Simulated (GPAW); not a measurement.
# MnO (Fm-3m) in GPAW: notebook

The runs below take MnO through single point, relaxation of the atoms, with r2SCAN, PBE.

All numbers are computed with GPAW 26.7.0; they aren't measurements. Logs are shortened: lines on timing, memory, paths and dates and some standing lists are left out, and cuts for length are marked. The log counts tension as positive stress, the text compression.

## (1) Starting point

The structure is cubic, space group Fm-3m (No. 225). The conventional cell has a = 4.444 Å, b = 4.444 Å, c = 4.444 Å, α = 90.00°, β = 90.00°, γ = 90.00°. Around Mn (site symmetry m-3m) lie 6 O at 2.22 Å. Around O (site symmetry m-3m) lie 6 Mn at 2.22 Å.

## (2) Single point, r2SCAN, collinear spin, ferromagnetic start

Input file run.py:

```python
from ase import Atoms
from ase.dft.bandgap import bandgap
from ase.io import write
from ase.units import GPa
from gpaw import GPAW, PW

atoms = Atoms(['Mn', 'O'],
              cell=[[0.0, 2.22200033, 2.22200033],
                    [2.22200033, 0.0, 2.22200033],
                    [2.22200033, 2.22200033, 0.0]],
              scaled_positions=[[0.0, 0.0, 0.0],
                                [0.5, 0.5, 0.5]],
              pbc=True)
atoms.set_initial_magnetic_moments([4.0, 0.0])

calc = GPAW(mode=PW(800),
            xc='MGGA_X_R2SCAN+MGGA_C_R2SCAN',
            kpts={'size': (7, 7, 7), 'gamma': True},
            occupations={'name': 'fermi-dirac', 'width': 0.05},
            nbands=21,
            convergence={'density': 1e-05, 'energy': 1e-05},
            maxiter=150,
            txt='gpaw.txt')
atoms.calc = calc
energy = atoms.get_potential_energy()
forces = atoms.get_forces()
stress = atoms.get_stress()
calc.write('gs.gpw')
write('result.traj', atoms)
print(f'Energy: {energy:.6f} eV')
print('Forces (eV/A):')
print(forces.round(4))
print('Stress (GPa):', (stress / GPa).round(3))
print('Moments:', calc.get_magnetic_moments().round(3))
print('Fermi level:', round(calc.get_fermi_level(), 4), 'eV')
print(f'Gap: {bandgap(calc)[0]:.4f} eV, direct: {bandgap(calc, direct=True)[0]:.4f} eV')
```

Potentials or basis: GPAW PAW data sets (gpaw-data 1.2.1), pw.

Command:

```console
$ OMP_NUM_THREADS=1 python run.py
```

gpaw.txt:

```text
__  _  _
 | _ |_)|_||  |
 |__||  | ||/\| - 26.7.0

Input parameters:
  mode=PW(ecut=800.0),
  convergence={'density': 1e-05, 'energy': 1e-05},
  kpts=MonkhorstPack(size=(7, 7, 7), gamma=True),
  maxiter=150,
  nbands=21,
  occupations=Occupations(name='fermi-dirac', width=0.05),
  xc=XC(name='MGGA_X_R2SCAN+MGGA_C_R2SCAN')

Diagonalizing LCAO Hamiltonian
Converting LCAO to pw mode

              O

       Mn

Atoms  # Å, Bohr magnetons
|   | symbol |        x |        y |        z |    initial magnetic moments |
|---|--------|----------|----------|----------|-----------------------------|
| 0 |     Mn | 0.000000 | 0.000000 | 0.000000 | ( 0.0000,  0.0000,  4.0000) |
| 1 |      O | 2.222000 | 2.222000 | 2.222000 | ( 0.0000,  0.0000,  0.0000) |

Unit cell  # Å
| periodic |        x |        y |        z |  lengths |    angles |
|----------|----------|----------|----------|----------|-----------|
|      yes | 0.000000 | 2.222000 | 2.222000 | 3.142383 | 60.000000 |
|      yes | 2.222000 | 0.000000 | 2.222000 | 3.142383 | 60.000000 |
|      yes | 2.222000 | 2.222000 | 0.000000 | 3.142383 | 60.000000 |

Number of symmetries: 48
Symmetry operations  # r_c * U_cc + t_c -> r_c
|    | kind |            matrix            |
|----|------|------------------------------|
|  0 |  σ   |  1, 0, 0,  1, 0,-1,  1,-1, 0 |
|  1 |  C2  |  1, 0, 0,  1,-1, 0,  1, 0,-1 |
|  2 |  E   |  1, 0, 0,  0, 1, 0,  0, 0, 1 |
|  3 |  σ   |  1, 0, 0,  0, 0, 1,  0, 1, 0 |
|  4 |  C4  |  1, 0,-1,  1, 0, 0,  1,-1, 0 |
|  5 |  S6  |  1, 0,-1,  1,-1, 0,  1, 0, 0 |
|  6 |  σ   |  1, 0,-1,  0, 1,-1,  0, 0,-1 |
|  7 |  C3  |  1, 0,-1,  0, 0,-1,  0, 1,-1 |
|  8 |  S6  |  1,-1, 0,  1, 0, 0,  1, 0,-1 |
|  9 |  C4  |  1,-1, 0,  1, 0,-1,  1, 0, 0 |
| 10 |  C3  |  1,-1, 0,  0,-1, 1,  0,-1, 0 |
| 11 |  σ   |  1,-1, 0,  0,-1, 0,  0,-1, 1 |
| 12 |  σ   |  0, 1, 0,  1, 0, 0,  0, 0, 1 |
| 13 |  C4  |  0, 1, 0,  0, 1,-1, -1, 1, 0 |
| 14 |  C3  |  0, 1, 0,  0, 0, 1,  1, 0, 0 |
| 15 |  S6  |  0, 1, 0, -1, 1, 0,  0, 1,-1 |
| 16 |  C2  |  0, 1,-1,  1, 0,-1,  0, 0,-1 |
| 17 |  σ   |  0, 1,-1,  0, 1, 0, -1, 1, 0 |
| 18 |  S4  |  0, 1,-1,  0, 0,-1,  1, 0,-1 |
| 19 |  C4  |  0, 1,-1, -1, 1, 0,  0, 1, 0 |
| 20 |  C3  |  0, 0, 1,  1, 0, 0,  0, 1, 0 |
| 21 |  σ   |  0, 0, 1,  0, 1, 0,  1, 0, 0 |
| 22 |  S6  |  0, 0, 1,  0,-1, 1, -1, 0, 1 |
| 23 |  C4  |  0, 0, 1, -1, 0, 1,  0,-1, 1 |
| 24 |  S4  |  0, 0,-1,  1, 0,-1,  0, 1,-1 |
| 25 |  C3  |  0, 0,-1,  0, 1,-1,  1, 0,-1 |
| 26 |  C2  |  0, 0,-1,  0,-1, 0, -1, 0, 0 |
| 27 |  S6  |  0, 0,-1, -1, 0, 0,  0,-1, 0 |
| 28 |  S4  |  0,-1, 1,  1,-1, 0,  0,-1, 0 |
| 29 |  C4  |  0,-1, 1,  0, 0, 1, -1, 0, 1 |
| 30 |  C2  |  0,-1, 1,  0,-1, 0,  1,-1, 0 |
| 31 |  σ   |  0,-1, 1, -1, 0, 1,  0, 0, 1 |
| 32 |  C3  |  0,-1, 0,  1,-1, 0,  0,-1, 1 |
| 33 |  S6  |  0,-1, 0,  0, 0,-1, -1, 0, 0 |
| 34 |  S4  |  0,-1, 0,  0,-1, 1,  1,-1, 0 |
| 35 |  C2  |  0,-1, 0, -1, 0, 0,  0, 0,-1 |
| 36 |  C2  | -1, 1, 0,  0, 1, 0,  0, 1,-1 |
| 37 |  S6  | -1, 1, 0,  0, 1,-1,  0, 1, 0 |
| 38 |  S4  | -1, 1, 0, -1, 0, 1, -1, 0, 0 |
| 39 |  C3  | -1, 1, 0, -1, 0, 0, -1, 0, 1 |
| 40 |  S6  | -1, 0, 1,  0, 0, 1,  0,-1, 1 |
| 41 |  C2  | -1, 0, 1,  0,-1, 1,  0, 0, 1 |
| 42 |  C3  | -1, 0, 1, -1, 1, 0, -1, 0, 0 |
| 43 |  S4  | -1, 0, 1, -1, 0, 0, -1, 1, 0 |
| 44 |  C2  | -1, 0, 0,  0, 0,-1,  0,-1, 0 |
| 45 |  i   | -1, 0, 0,  0,-1, 0,  0, 0,-1 |
| 46 |  σ   | -1, 0, 0, -1, 1, 0, -1, 0, 1 |
| 47 |  C2  | -1, 0, 0, -1, 0, 1, -1, 1, 0 |

BZ-sampling:
  Number of BZ points: 343
  Number of IBZ points: 20

  Monkhorst-Pack size: [7, 7, 7]
  Monkhorst-Pack shift: [0, 0, 0]

K-points  # in reciprocal-cell coordinates
|     |                                coordinates |     weight |
|-----|--------------------------------------------|------------|
|   0 | (  0.00000000,   0.00000000,   0.00000000) | 0.00291545 |
|   1 | (  0.14285714,   0.14285714,   0.00000000) | 0.01749271 |
|   2 | (  0.14285714,   0.14285714,   0.14285714) | 0.02332362 |
|   3 | (  0.28571429,   0.14285714,   0.14285714) | 0.03498542 |
|   4 | (  0.28571429,   0.28571429,   0.00000000) | 0.01749271 |
|   5 | (  0.28571429,   0.28571429,   0.14285714) | 0.06997085 |
|   6 | (  0.28571429,   0.28571429,   0.28571429) | 0.02332362 |
|   7 | (  0.42857143,  -0.28571429,  -0.28571429) | 0.03498542 |
|   8 | (  0.42857143,   0.28571429,  -0.42857143) | 0.13994169 |
|   9 | (  0.42857143,   0.28571429,  -0.28571429) | 0.06997085 |
| ... |                                            |            |
|  19 | (  0.42857143,   0.42857143,   0.42857143) | 0.02332362 |

Plane wave coefficients: 1143
Cutoff: 800.0 eV

Spin-components: 2 (collinear spins)
Bands:           21
Projectors:      11
Spin-degeneracy: 1
Datatype:        complex128

Parallelization:
  kpt:    1
  domain: 1
  band:   1

Density:
  Valence electrons: 21.0
  Components: 2
  Grid points: [21 21 21]
  Charge: 0.0  # |e|

Potential:
  Grid points: [21 21 21]

species:
  Mn:
    name:    Manganese
    Z:       25.0
    valence: 15
    core:    10
    charge:  0.0  # [|e|]
    compensation charges:
      type: gauss
      rc: 0.38  # [Å]
      lmax: 2
    cutoffs:
      filter: 2.14  # [Å]
      core: 0.86  # [Å]
    projectors
    | kind |    occ | energy [eV] | rcut [Å] |
    |------|--------|-------------|----------|
    |   3s |  2.000 |     -85.859 |    1.275 |
    |   4s |  2.000 |      -5.106 |    1.275 |
    |   3p |  6.000 |     -54.597 |    1.281 |
    |   4p |  0.000 |      -1.371 |    1.281 |
    |   3d |  5.000 |      -6.771 |    1.138 |
    |    d |        |      20.441 |    1.138 |

    Using partial waves for Mn as LCAO basis

  O:
    name:    Oxygen
    Z:       8.0
    valence: 6
    core:    2
    charge:  0.0  # [|e|]
    compensation charges:
      type: gauss
      rc: 0.21  # [Å]
      lmax: 2
    cutoffs:
      filter: 1.17  # [Å]
      core: 0.83  # [Å]
    projectors
    | kind |    occ | energy [eV] | rcut [Å] |
    |------|--------|-------------|----------|
    |   2s |  2.000 |     -23.961 |    0.688 |
    |   2p |  4.000 |      -9.029 |    0.598 |
    |    s |        |       3.251 |    0.688 |
    |    p |        |      18.182 |    0.598 |
    |    d |        |       0.000 |    0.619 |

    Using partial waves for O as LCAO basis

Reference energy: -33554.940374  # eV

eigensolver:
  PPCG
  Converge bands: occupied
  niter=2

density mixing:
  MSR1-Mixer
  Pratt-step length: 0.05
  Maximum mixing coefficient: 0.75
  Old densities: 10
  SVD Regularization: 0.005
  Good broyden scale: 1.0
  Trust region scale: 1.0
  Backstep threshold: 4.0
  History deletion threshold: 6.0
  Fourier metric: weight=20.0, sigma=0.015

occupation numbers:
  Fermi-Dirac:
    width: 0.0500  # eV

poisson solver:
  ecut: 6400.0  # eV

xc functional:
  name: MGGA_X_R2SCAN+MGGA_C_R2SCAN with 2 nearest neighbor stencil

convergence criteria:
- Maximum integral of absolute [dens]ity change: 1e-05 electrons / valence electron
- Maximum [total energy] change in last 3 cyles: 1e-05 eV / valence electron
- Maximum integral of absolute [eigenst]ate change: 4e-08 eV^2 / valence electron
maximum number of iterations: 150

SCF iterations
|iter     | |      energy | eigst |  dens |  magmom |
|---------|-|-------------|-------|-------|---------|
|iter:   1| |  -30.361550 | +0.15 |       |  +4.0033|
|iter:   2| |  -24.576121 | -1.61 | -0.88 |  +4.0528|
|iter:   3| |  -26.243164 | -1.15 | -0.89 |  +4.7280|
|iter:   4| |  -24.641692 | -1.14 | -0.90 |  +4.6261|
|iter:   5| |  -24.455386 | -2.15 | -1.35 |  +4.6625|
|iter:   6| |  -24.487281 | -2.53 | -1.55 |  +5.0306|
|iter:   7| |  -24.485810 | -4.00 | -2.05 |  +4.9876|
|iter:   8| |  -24.485969 | -5.11 | -2.84 |  +4.9920|
|iter:   9| |  -24.485993c| -6.11 | -3.41 |  +4.9931|
|iter:  10| |  -24.485994c| -6.79 | -3.94 |  +4.9929|
|iter:  11| |  -24.485993c| -8.39c| -4.70 |  +4.9928|
|iter:  12| |  -24.485993c| -7.92c| -4.95 |  +4.9928|
|iter:  13| |  -24.485993c| -8.47c| -5.45c|  +4.9928|

Converged in 13 steps
Energy contributions relative to reference atoms: (reference = -33554.940374)

Energy contributions:
  Kinetic:          31.808490
  Coulomb:         -26.596466
  Zero:              0.246833
  External:          0.000000
  Xc:              -29.943915
  Entropy:          -0.001869
  Spinorbit:         0.000000
  ----------------------------
  Free energy:     -24.486927
  Extrapolated:    -24.485993

dipole moment: (-9.649912, -9.649912, -9.649912)  # |e|*Ang

Total magnetic moment: (0.000000, 0.000000, 4.992797)

Local magnetic moments
|        x |        y |        z |
|----------|----------|----------|
| 0.000000 | 0.000000 | 4.442954 |  # Mn   0
| 0.000000 | 0.000000 | 0.200643 |  # O    1

Fermi level: 8.157
Eigenvalues  # (at kpt = [0.000, 0.000, 0.000])
| band index |      eig [eV] | occ [0-1] |      eig [eV] | occ [0-1] |
|------------|---------------|-----------|---------------|-----------|
|          0 |       -76.876 |     1.000 |       -70.410 |     1.000 |
|        ... |               |           |               |           |
|          3 |       -44.418 |     1.000 |       -38.014 |     1.000 |
|          4 |       -13.274 |     1.000 |       -12.734 |     1.000 |
|          5 |         4.107 |     1.000 |         4.672 |     1.000 |
|          6 |         4.107 |     1.000 |         4.673 |     1.000 |
|          7 |         4.107 |     1.000 |         4.673 |     1.000 |
|          8 |         4.532 |     1.000 |         9.706 |     0.000 |
|          9 |         4.532 |     1.000 |         9.943 |     0.000 |
|         10 |         4.532 |     1.000 |         9.943 |     0.000 |
|         11 |         5.036 |     1.000 |         9.943 |     0.000 |
|         12 |         5.036 |     1.000 |        10.664 |     0.000 |
|         13 |         7.846 |     0.998 |        10.664 |     0.000 |
|         14 |        22.759 |     0.000 |        23.694 |     0.000 |
|         15 |        25.019 |     0.000 |        27.005 |     0.000 |
|         16 |        25.019 |     0.000 |        27.005 |     0.000 |
|         17 |        25.019 |     0.000 |        27.005 |     0.000 |
|         18 |        28.531 |     0.000 |        31.679 |     0.000 |
|        ... |               |           |               |           |
|         20 |        28.531 |     0.000 |        31.682 |     0.000 |

No gap
No difference between direct/indirect transitions

Forces  # eV/Ang
|        x |       y |        z |
|----------|---------|----------|
| -0.00000 | 0.00000 |  0.00000 |  # Mn   0
|  0.00000 | 0.00000 | -0.00000 |  # O    1

Stress tensor  # eV/Ang^3
|         x |         y |         z |
|-----------|-----------|-----------|
| -0.023647 | -0.000000 | -0.000000 |
| -0.000000 | -0.023647 |  0.000000 |
| -0.000000 |  0.000000 | -0.023647 |

# Writing to gs.gpw (mode='')
```

Wall time 99 s (1 thread of Arm Neoverse V1, shared host); peak memory 0.25 GiB.

Results:

```
Free energy            : -24.4869 eV
Pressure               : 3.8 GPa
Band gap on the k mesh : none (metal or under the smearing width)
Net moment             : 4.99 μB per cell
Site moments           : Mn +4.44; O +0.20 μB
```

Levels at points of the mesh, in eV from the Fermi level:
Spin up:
```
           k point  band 10  band 11  band 12  band 13  band 14  band 15  band 16  band 17
(0.00, 0.00, 0.00)    -3.63    -3.63    -3.12    -3.12    -0.31    14.60    16.86    16.86
```
Spin down:
| k point | band 4 | band 5 | band 6 | band 7 | band 8 | band 9 | band 10 | band 11 | band 12 | band 13 |
| --- | --- | --- | --- | --- | --- | --- | --- | --- | --- | --- |
| (0.00, 0.00, 0.00) | -46.17 | -20.89 | -3.48 | -3.48 | -3.48 | 1.55 | 1.79 | 1.79 | 1.79 | 2.51 |

Caveat: the PAW data sets were made with another functional, which shifts forces and pressure a little; a cell with one magnetic atom can't hold antiferromagnetic order, which such compounds often take; semilocal functionals often make such compounds metallic where correlation or magnetic order opens a gap, which also shifts bond lengths.

## (3) Relaxation of the atoms, PBE, collinear spin, ferromagnetic start

Input file run.py:

```python
from ase import Atoms
from ase.io import write
from ase.optimize import BFGS
from gpaw import GPAW, PW

atoms = Atoms(['Mn', 'O'],
              cell=[[0.0, 2.22200033, 2.22200033],
                    [2.22200033, 0.0, 2.22200033],
                    [2.22200033, 2.22200033, 0.0]],
              scaled_positions=[[0.0, 0.0, 0.0],
                                [0.5, 0.5, 0.5]],
              pbc=True)
atoms.set_initial_magnetic_moments([4.0, 0.0])

calc = GPAW(mode=PW(800),
            xc='PBE',
            kpts={'size': (7, 7, 7), 'gamma': True},
            occupations={'name': 'fermi-dirac', 'width': 0.05},
            nbands=21,
            convergence={'density': 1e-05, 'forces': 0.0001},
            maxiter=150,
            txt='gpaw.txt')
atoms.calc = calc
opt = BFGS(atoms, trajectory='relax.traj', logfile='-')
done = opt.run(fmax=0.02, steps=60)
calc.write('gs.gpw')
write('result.traj', atoms)
print('Converged:', done)
print('Cell:', atoms.cell.cellpar().round(4))
print('Volume:', round(atoms.get_volume(), 4))
print(atoms.get_scaled_positions().round(5))
```

Potentials or basis: GPAW PAW data sets (gpaw-data 1.2.1), pw.

Command:

```console
$ OMP_NUM_THREADS=1 python run.py
```

It took 26 s on 1 thread of Arm Neoverse V1, shared host; peak memory 0.17 GiB.

The run converged. Its results:

```yaml
Free_energy: -17.1801 eV
Band_gap_on_the_k_mesh: none (metal or under the smearing width)
Net_moment: 4.69 μB per cell
Site_moments: Mn +4.18; O +0.16 μB
```

Final structure:
```
Mn O
1.0
     0.00000    2.22200    2.22200
     2.22200    0.00000    2.22200
     2.22200    2.22200    0.00000
Mn O
1 1
Direct
  0.00000 0.00000 0.00000
  0.50000 0.50000 0.50000
```

Levels at points of the mesh, in eV from the Fermi level:
Spin up:
```csv
k point,band 10,band 11,band 12,band 13,band 14,band 15,band 16,band 17
"(0.00, 0.00, 0.00)",-3.27,-3.27,-2.73,-2.73,-0.68,13.84,16.16,16.16
```
Spin down:
| k point | band 5 | band 6 | band 7 | band 8 | band 9 | band 10 | band 11 | band 12 |
| --- | --- | --- | --- | --- | --- | --- | --- | --- |
| (0.00, 0.00, 0.00) | -20.01 | -3.59 | -3.59 | -3.59 | 0.63 | 0.64 | 0.64 | 0.64 |

Caveat: the density grid can change from cell to cell, which puts small steps into energies and stress; each step starts from the last one's moments, so a moment once lost doesn't come back; the relaxation stopped at its first step, so nothing moved; the real-space grid changes only in steps as the cell moves; a cell with one magnetic atom can't hold antiferromagnetic order, which such compounds often take; semilocal functionals often make such compounds metallic where correlation or magnetic order opens a gap, which also shifts bond lengths. With open d or f shells a metallic result of PBE can be an artefact of self-interaction; +U or a hybrid may open a gap.

## (4) Relaxation of the atoms, PBE, collinear spin, ferromagnetic start (strain = 0.02)

Edit run.py of step 3 so:

```diff
@@ -7,4 +7,4 @@
               cell=[[0.0, 2.22200033, 2.22200033],
-                    [2.22200033, 0.0, 2.22200033],
-                    [2.22200033, 2.22200033, 0.0]],
+                    [2.2664403366, 0.0, 2.22200033],
+                    [2.2664403366, 2.22200033, 0.0]],
               scaled_positions=[[0.0, 0.0, 0.0],
```

Command:

```console
$ OMP_NUM_THREADS=1 python run.py
```

It took 53 s on 1 thread of Arm Neoverse V1, shared host; peak memory 0.18 GiB.

It converged, with:

| Quantity | Value |
| --- | --- |
| Free energy | -17.1783 eV |
| Band gap on the k mesh | none (metal or under the smearing width) |
| Net moment | 4.73 μB per cell |
| Site moments | Mn +4.22; O +0.16 μB |

Final structure:
```yaml
crystal:
  lattice:
    - [0.00000, 2.22200, 2.22200]
    - [2.26644, 0.00000, 2.22200]
    - [2.26644, 2.22200, 0.00000]
  atoms:
    - { symbol: Mn, position: [0.00000, 0.00000, 0.00000] }
    - { symbol: O, position: [0.50000, 0.50000, 0.50000] }
```

Levels at points of the mesh, in eV from the Fermi level:
Spin up:
```csv
k point,band 10,band 11,band 12,band 13,band 14,band 15,band 16,band 17
"(0.00, 0.00, 0.00)",-3.18,-3.18,-2.73,-2.65,-0.71,13.83,16.05,16.05
```
Spin down:
| k point | band 6 | band 7 | band 8 | band 9 | band 10 | band 11 |
| --- | --- | --- | --- | --- | --- | --- |
| (0.00, 0.00, 0.00) | -3.47 | -3.47 | -3.40 | 0.58 | 0.66 | 0.78 |

Caveat: the density grid can change from cell to cell, which puts small steps into energies and stress; each step starts from the last one's moments, so a moment once lost doesn't come back; the relaxation stopped at its first step, so nothing moved; the real-space grid changes only in steps as the cell moves; a cell with one magnetic atom can't hold antiferromagnetic order, which such compounds often take; semilocal functionals often make such compounds metallic where correlation or magnetic order opens a gap, which also shifts bond lengths.

## (5) Overview

| task | level | cell | optimizer | fmax | max steps | convergence | gap on the mesh (eV) | moment (μB) |
| --- | --- | --- | --- | --- | --- | --- | --- | --- |
| single point | r2SCAN | as given | - | - | - | - | none | 4.99 |
| relaxation of the atoms | PBE | atoms relaxed | BFGS | 0.02 eV/Å | 60 | density=1e-05 forces=0.0001 | none | 4.69 |
| relaxation of the atoms | PBE | atoms relaxed from: strain = 0.02 | BFGS | 0.02 eV/Å | 60 | density=1e-05 forces=0.0001 | none | 4.73 |

Alike in all rows: potentials or basis GPAW PAW data sets (gpaw-data 1.2.1), pw; spin collinear, ferromagnetic start; k mesh 7 × 7 × 7; cutoff (eV) 800; smearing fermi-dirac 0.05 eV.

Caveats: a cell with one magnetic atom can't hold antiferromagnetic order, which such compounds often take; semilocal functionals often make such compounds metallic where correlation or magnetic order opens a gap, which also shifts bond lengths; the density grid can change from cell to cell, which puts small steps into energies and stress (some runs); each step starts from the last one's moments, so a moment once lost doesn't come back (some runs); the relaxation stopped at its first step, so nothing moved (some runs); the real-space grid changes only in steps as the cell moves (some runs); the PAW data sets were made with another functional, which shifts forces and pressure a little (some runs).

Absolute energies hang on the potentials; compare differences alone.
